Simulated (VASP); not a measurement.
# BaHg: band structure with RPBE

The system is BaHg.

```
Hg Ba
1.0
     4.17876    0.00000    0.00000
     0.00000    4.17876    0.00000
     0.00000    0.00000    4.17876
Hg Ba
1 1
Cartesian
  2.0894 2.0894 2.0894
  0.0000 0.0000 0.0000
```

The cell comes from a database or a generator and needn't be the stable form of this composition.

- Program: VASP 6.6.1
- Task: band structure
- Functional: RPBE
- Potentials or basis: VASP PAW PBE potentials, release 64 (Hg, Ba_sv)
- Cutoff: 520 eV
- k mesh: 7 × 7 × 7
- Occupations: fermi-dirac, width 0.05 eV
- Spin: no spin polarisation
- Further INCAR settings: ALGO = Fast; EDIFF = 1e-06; NBANDS = 18

```
Band gap along the path : none (metal or under the smearing width)
```

Levels at the corners of the path, in eV from the Fermi level:
| point | band 7 | band 8 | band 9 | band 10 | band 11 | band 12 | band 13 | band 14 | band 15 | band 16 |
| --- | --- | --- | --- | --- | --- | --- | --- | --- | --- | --- |
| Γ | -7.01 | -7.01 | -7.01 | -6.09 | 0.86 | 0.86 | 3.96 | 3.96 | 3.96 | 4.78 |
| X | -7.01 | -6.99 | -6.97 | -4.24 | -1.91 | 1.03 | 1.62 | 1.62 | 4.72 | 5.83 |
| X | -7.01 | -6.99 | -6.97 | -4.24 | -1.91 | 1.03 | 1.62 | 1.62 | 4.72 | 5.83 |
| M | -7.11 | -7.11 | -6.83 | -4.41 | 0.66 | 0.66 | 1.26 | 3.43 | 3.43 | 4.72 |
| M | -7.11 | -7.11 | -6.83 | -4.41 | 0.66 | 0.66 | 1.26 | 3.43 | 3.43 | 4.72 |
| Γ | -7.01 | -7.01 | -7.01 | -6.09 | 0.86 | 0.86 | 3.96 | 3.96 | 3.96 | 4.78 |
| Γ | -7.01 | -7.01 | -7.01 | -6.09 | 0.86 | 0.86 | 3.96 | 3.96 | 3.96 | 4.78 |
| R | -7.03 | -6.83 | -6.83 | -2.94 | -1.16 | -1.16 | -1.16 | 5.96 | 5.96 | 5.96 |
| R | -7.03 | -6.83 | -6.83 | -2.94 | -1.16 | -1.16 | -1.16 | 5.96 | 5.96 | 5.96 |
| X | -7.01 | -6.99 | -6.97 | -4.24 | -1.91 | 1.03 | 1.62 | 1.62 | 4.72 | 5.83 |
| M | -7.11 | -7.11 | -6.83 | -4.41 | 0.66 | 0.66 | 1.26 | 3.43 | 3.43 | 4.72 |
| R | -7.03 | -6.83 | -6.83 | -2.94 | -1.16 | -1.16 | -1.16 | 5.96 | 5.96 | 5.96 |

Run time: 74 s on 1 thread of Intel(R) Xeon(R) Platinum 8559C (Emerald Rapids) (shared host), peak memory 0.29 GiB.

Caveat: the log is that of the step along the path at fixed density, whose energy, stress, charges and moments have no meaning; spin-orbit coupling is left out, which moves the levels of the heavy elements.
